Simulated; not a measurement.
# CsHgBr3 (Pm-3m) in the unnamed code: convergence with smearing width

Aim: find how far smearing width must go before the results for CsHgBr3 settle, at PBEsol. This setting moves, with any that are tied to it; all else stays.

All numbers are computed with the unnamed code; they aren't measurements. Logs are shortened: lines on timing, memory, paths and dates and some standing lists are left out, and cuts for length are marked.

### Step 1. Starting point

Symmetry: Pm-3m, No. 221, cubic system. Conventional cell: a = 5.770 Å, b = 5.770 Å, c = 5.770 Å, α = 90.00°, β = 90.00°, γ = 90.00°. Hg (site symmetry m-3m) has 6 Br at 2.88 Å as nearest neighbours. Around Cs (site symmetry m-3m) lie 12 Br at 4.08 Å. Br (site symmetry 4/mmm) is surrounded by 2 Hg at 2.88 Å.

### Step 2. With smearing width 0.3 eV

File input.yaml:

```yaml
crystal:
  lattice:
    - [5.77, 0.0, 0.0]
    - [0.0, 5.77, 0.0]
    - [0.0, 0.0, 5.77]
  atoms:
    - { symbol: Hg, position: [0.5, 0.5, 0.5] }
    - { symbol: Cs, position: [0.0, 0.0, 0.0] }
    - { symbol: Br, position: [0.5, 0.5, 0.0] }
    - { symbol: Br, position: [0.5, 0.0, 0.5] }
    - { symbol: Br, position: [0.0, 0.5, 0.5] }
hamiltonian:
  xc: pbesol
  pseudopotentials: { kind: paw, source: jth, xc_functional: pbe }
kpoints:
  mp_grid: { grid: [4, 4, 4] }
scf:
  occupations: { method: gaussian, width: 0.3 }
output:
  forces: true
  stress: true
  eigenvalues: true
```

Potentials or basis: JTH PAW.

Run with:

```bash
> dft run input.yaml --threads 2 --pin off --max-ram 5632MiB --backend cpu --events-out ev --progress --plain --runs-dir out
```

It took 7.2 s on 2 threads of Arm Neoverse V2, shared host; peak memory 1.1 GiB.

What came out:

```yaml
Free_energy: -24586.8277 eV
Pressure: -2.5 GPa
Band_gap_on_the_k_mesh: none (metal or under the smearing width)
```

### Step 3. With smearing width 0.2 eV

Changes to input.yaml since step 2:

```diff
@@ -17,3 +17,3 @@
 scf:
-  occupations: { method: gaussian, width: 0.3 }
+  occupations: { method: gaussian, width: 0.2 }
 output:
```

Potentials or basis: JTH PAW.

Run with:

```bash
> dft run input.yaml --threads 2 --pin off --max-ram 5632MiB --backend cpu --events-out ev --progress --plain --runs-dir out
```

Run time: 7.2 s. Hardware: 2 threads of Arm Neoverse V2, shared host; peak memory 1.1 GiB.

Results:

```
Free energy            : -24586.8216 eV
Pressure               : -2.5 GPa
Band gap on the k mesh : none (metal or under the smearing width)
```

### Step 4. With smearing width 0.15 eV

Changes to input.yaml since step 3:

```diff
@@ -17,3 +17,3 @@
 scf:
-  occupations: { method: gaussian, width: 0.2 }
+  occupations: { method: gaussian, width: 0.15 }
 output:
```

Run with:

```bash
> dft run input.yaml --threads 2 --pin off --max-ram 5632MiB --backend cpu --events-out ev --progress --plain --runs-dir out
```

It took 7.4 s on 2 threads of Arm Neoverse V2, shared host; peak memory 1.1 GiB.

Results:

```
Free energy            : -24586.8195 eV
Pressure               : -2.5 GPa
Band gap on the k mesh : none (metal or under the smearing width)
```

### Step 5. With smearing width 0.1 eV

Changes to input.yaml since step 4:

```diff
@@ -17,3 +17,3 @@
 scf:
-  occupations: { method: gaussian, width: 0.15 }
+  occupations: { method: gaussian, width: 0.1 }
 output:
```

Run with:

```bash
> dft run input.yaml --threads 2 --pin off --max-ram 5632MiB --backend cpu --events-out ev --progress --plain --runs-dir out
```

Wall time 7.3 s (2 threads of Arm Neoverse V2, shared host); peak memory 1.1 GiB.

What came out:

```
Free energy            : -24586.8175 eV
Pressure               : -2.5 GPa
Band gap on the k mesh : none (metal or under the smearing width)
```

### Step 6. With smearing width 0.05 eV

Changes to input.yaml since step 5:

```diff
@@ -17,3 +17,3 @@
 scf:
-  occupations: { method: gaussian, width: 0.1 }
+  occupations: { method: gaussian, width: 0.05 }
 output:
```

Potentials or basis: JTH PAW.

Run with:

```bash
> dft run input.yaml --threads 2 --pin off --max-ram 5632MiB --backend cpu --events-out ev --progress --plain --runs-dir out
```

It took 7.3 s on 2 threads of Arm Neoverse V2, shared host; peak memory 1.1 GiB.

It converged, with:

```
Free energy            : -24586.8156 eV
Pressure               : -2.5 GPa
Band gap on the k mesh : none (metal or under the smearing width)
```

### Step 7. With smearing width 0.025 eV

Changes to input.yaml since step 6:

```diff
@@ -17,3 +17,3 @@
 scf:
-  occupations: { method: gaussian, width: 0.05 }
+  occupations: { method: gaussian, width: 0.025 }
 output:
```

Run with:

```bash
> dft run input.yaml --threads 2 --pin off --max-ram 5632MiB --backend cpu --events-out ev --progress --plain --runs-dir out
```

It took 7.2 s on 2 threads of Arm Neoverse V2, shared host; peak memory 1.1 GiB.

It converged, with:

* Free energy: -24586.8146 eV
* Pressure: -2.5 GPa
* Band gap on the k mesh: none (metal or under the smearing width)

### Step 8. With smearing width 0.01 eV

Changes to input.yaml since step 7:

```diff
@@ -17,3 +17,3 @@
 scf:
-  occupations: { method: gaussian, width: 0.025 }
+  occupations: { method: gaussian, width: 0.01 }
 output:
```

Run with:

```bash
> dft run input.yaml --threads 2 --pin off --max-ram 5632MiB --backend cpu --events-out ev --progress --plain --runs-dir out
```

Wall time 6.9 s (2 threads of Arm Neoverse V2, shared host); peak memory 1.1 GiB.

It converged, with:

| Item | Value |
| --- | --- |
| Free energy | -24586.8140 eV |
| Pressure | -2.5 GPa |
| Band gap on the k mesh | none (metal or under the smearing width) |

### Step 9. With smearing width 0.005 eV

Changes to input.yaml since step 8:

```diff
@@ -17,3 +17,3 @@
 scf:
-  occupations: { method: gaussian, width: 0.01 }
+  occupations: { method: gaussian, width: 0.005 }
 output:
```

Potentials or basis: JTH PAW.

Run with:

```bash
> dft run input.yaml --threads 2 --pin off --max-ram 5632MiB --backend cpu --events-out ev --progress --plain --runs-dir out
```

What it wrote:

```text
Warning: the checks of this Hg dataset prove no rule for summing its radial tables, as where they were carried onto another mesh than they were made on, and Gregory's rule is taken, under which a leading mesh point left out moves its sums only by what lay on the interval it spanned. That does not make them correct, and they differ from Quantum ESPRESSO's on this file; a re-export a fraction of a mesh step off can move them. hamiltonian.pseudopotentials.radial_quadrature: simpson_from_first_knot sums it by `pw.x`'s rule; on a PAW file no value gives `pw.x`'s numbers. What more to know: hamiltonian.pseudopotentials.radial_quadrature, in the input reference
Warning: the checks of this Cs dataset prove no rule for summing its radial tables, as where they were carried onto another mesh than they were made on, and Gregory's rule is taken, under which a leading mesh point left out moves its sums only by what lay on the interval it spanned. That does not make them correct, and they differ from Quantum ESPRESSO's on this file; a re-export a fraction of a mesh step off can move them. hamiltonian.pseudopotentials.radial_quadrature: simpson_from_first_knot sums it by `pw.x`'s rule; on a PAW file no value gives `pw.x`'s numbers. What more to know: hamiltonian.pseudopotentials.radial_quadrature, in the input reference
Warning: the checks of this Br dataset prove no rule for summing its radial tables, as where they were carried onto another mesh than they were made on, and Gregory's rule is taken, under which a leading mesh point left out moves its sums only by what lay on the interval it spanned. That does not make them correct, and they differ from Quantum ESPRESSO's on this file; a re-export a fraction of a mesh step off can move them. hamiltonian.pseudopotentials.radial_quadrature: simpson_from_first_knot sums it by `pw.x`'s rule; on a PAW file no value gives `pw.x`'s numbers. What more to know: hamiltonian.pseudopotentials.radial_quadrature, in the input reference
Warning: RAYON_NUM_THREADS=2 ignored (pool sized by the plan → 2); use --threads N
Engine: dft, aarch64-unknown-linux-gnu
Pseudopotentials: kind: paw
Pseudopotential: Hg, paw, valence charge 12, recommended cutoff 870 eV (normal), Hg.paw
Pseudopotential: Cs, paw, valence charge 9, recommended cutoff 1200 eV (normal), Cs.paw
Pseudopotential: Br, paw, valence charge 7, recommended cutoff 300 eV (normal), Br.paw
Functional definition: PBEsol
  exchange = pbesol_x
  correlation = pbesol_c
Crystal: 5 atoms, lattice volume = 192.100 Å³
Basis set: ecut = 1200 eV, 18037 PW (Γ), exchange–correlation on 160×160×160 points (8 copies of the dense FFT grid, shifted against one another)
Bands: 26, of which v1, the nominal top of the filled ones, is band 21 counted from 1 (20 counted from 0)
[... 42 lines left out ...]
  E_aug_tail   = 0.000009  (compensation charges beyond the density's cutoff)
  E_ewald      = -2081.955625
  E_core_change = 0.143720  (= ΣΔE_core)
  E_smearing   = -0.000169  (= −TS)
  E_closure    = -0.000000  (closes the sum)
  Σ components = -24586.813795   (vs F -24586.813795, Δ=0.00e0)
--- Forces (eV/Å), atoms counted from 1 ---
  atom   1  Hg     0.00000000     0.00000000     0.00000000
  atom   2  Cs    -0.00000000     0.00000000     0.00000000
  atom   3  Br     0.00000000    -0.00000000     0.00000000
  atom   4  Br    -0.00000000    -0.00000000     0.00000000
  atom   5  Br     0.00000000     0.00000000    -0.00000000
  max |Σ_I F_I| component: 5.59e-29 eV/Å
--- Stress (GPa, compression-positive) ---
       -2.536350       0.000000       0.000000
       -0.000000      -2.536350       0.000000
        0.000000      -0.000000      -2.536350
  P = ⅓ Tr σ = -2.5364 GPa (-25.364 kbar)
--- Band table (eV; the first three rows and the last of 10) ---
  k-point 0: bands = ["-17.5351", "-11.0889", "-10.7228", "-10.7228", "-4.3150", "-4.3150", "-4.3150", "-2.9602", "-2.9602", "-2.9602", "-2.8251", "-2.8251", "-0.1778", "-0.1778", "-0.1778", "1.1409", "1.5698", "1.5698", "1.5698", "1.7603", "1.7603", "1.7603", "6.8687", "7.8478", "7.8478", "8.8941"]
  k-point 1: bands = ["-17.5343", "-11.0394", "-10.7435", "-10.7216", "-4.3083", "-4.3083", "-4.3083", "-3.1765", "-2.9780", "-2.9780", "-2.9599", "-2.8250", "-0.4763", "-0.1225", "-0.1225", "1.0809", "1.4927", "1.5411", "1.5411", "1.6998", "1.6998", "2.9897", "7.4826", "8.2503", "8.3305", "9.0507"]
  k-point 2: bands = ["-17.5336", "-10.9798", "-10.7736", "-10.7205", "-4.3016", "-4.3016", "-4.3015", "-3.4870", "-2.9953", "-2.9953", "-2.9596", "-2.8249", "-0.5969", "-0.0667", "-0.0667", "0.9557", "1.4198", "1.5341", "1.5341", "1.6180", "1.6180", "4.4456", "8.2874", "8.9581", "8.9702", "8.9911"]
  k-point 9: bands = ["-17.5312", "-10.7699", "-10.7699", "-10.7699", "-4.3704", "-4.3704", "-4.3704", "-3.5633", "-3.5633", "-3.0301", "-3.0301", "-3.0301", "-2.8018", "1.0291", "1.0291", "1.0291", "2.0903", "2.0903", "2.0903", "2.4852", "2.4852", "6.7864", "7.1212", "7.1212", "7.1212", "8.3653"]
```

Wall time 6.5 s (2 threads of Arm Neoverse V2, shared host); peak memory 1.1 GiB.

Results:

- Free energy: -24586.8138 eV
- Pressure: -2.5 GPa
- Band gap on the k mesh: none (metal or under the smearing width)

### Step 10. Result

| smearing width | energy less the tightest run, at zero smearing (meV/atom) | SCF cycles | CPU time (s) | peak memory (GiB) |
| --- | --- | --- | --- | --- |
| 0.3 eV | -0.46 | 8 | 14 | 1.1 |
| 0.2 eV | -0.67 | 8 | 14 | 1.1 |
| 0.15 eV | -0.56 | 8 | 14 | 1.1 |
| 0.1 eV | -0.37 | 8 | 14 | 1.1 |
| 0.05 eV | -0.17 | 8 | 14 | 1.1 |
| 0.025 eV | -0.07 | 8 | 14 | 1.1 |
| 0.01 eV | -0.02 | 8 | 14 | 1.1 |
| 0.005 eV | 0.00 | 8 | 13 | 1.1 |

Against the tightest run, the energy stays within 1 meV/atom from 0.3 eV on. Narrower smearing needs a denser k mesh, so at a fixed mesh the narrowest width isn't the most accurate. The tightest run that finished is the yardstick and may itself not be fully converged.
